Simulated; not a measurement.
## NMR crystallography of YbH4N2: given against relaxed positions

Start: a refined structure from the COD.

Space group I4_1/amd:1 (No. 141); a = 5.1960, c = 10.4129 Å.

```csv
site,Wyckoff,site symmetry,x,y,z
Yb,4a,-4m2,0.0000,0.0000,0.0000
H,16h,.m.,0.1570,0.0000,0.3079
N,8e,2mm.,0.0000,0.0000,0.2481
```

One atom of each set is listed; the run and its k-mesh use a cell of 14 atoms with edges of 6.37, 6.37, 6.37 Å.

The numbers come from a DFT calculation (PBE, plane waves and PAW, scalar-relativistic, 420 eV cutoff, Γ-centred 9×9×9 k-points, Fermi–Dirac smearing 0.05 eV).

The largest force at the start is 0.86 eV/Å. Relaxing the ions at fixed cell moves them by 0.145 Å at most (atom 12, N) and 0.128 Å rms.

```tsv
site	moved (Å)	first shell before	first shell after	V_zz before (10²¹ V/m²)	η before
Yb	0.000	6 N at 2.58–2.60 Å	6 N at 2.44–2.60 Å	0.16	0.00
H	0.134	1 N at 1.03 Å	1 N at 1.03 Å	3.71	0.09
N	0.145	2 H at 1.03 Å, angle 105°	2 H at 1.03 Å, angle 104°	-6.47	0.87
```

(1) What are V_zz and η after the relaxation?

## Answers

(1) 

| site | V_zz after | η after | change of V_zz |
| --- | --- | --- | --- |
| Yb | -16.16 | 0.00 | -16.32 |
| H | 3.53 | 0.08 | -0.18 |
| N | -6.42 | 0.94 | +0.05 |

The largest change of V_zz is on Yb, from 0.16 to -16.16. In per cent, |V_zz| changes by -5 on H, -1 on N (all sites that start above 2). V_zz changes sign on Yb (same axis).

The run finds no gap above 0.1 eV (a metal, or nearly one), so the gradients can move by 10 % or more with the k-mesh. Without spin–orbit coupling the gradients at and beside Yb can be off by some per cent, at some sites by more. Semilocal functionals can leave a metal where correlation in the d or f shell opens a gap in the real compound, and that would change the values at and beside Yb.

Run times: of two timed runs behind this (inputs of 14 atoms), the shorter needed 48 s of wall time and the longer 3.3 min, on one thread of Arm Neoverse V1. Launch command: `dft run input.yaml --threads 1 --pin off --max-ram 2560MiB --backend cpu --events-out ev --progress --plain --runs-dir out`. The hosts were shared, and the program was a development build.
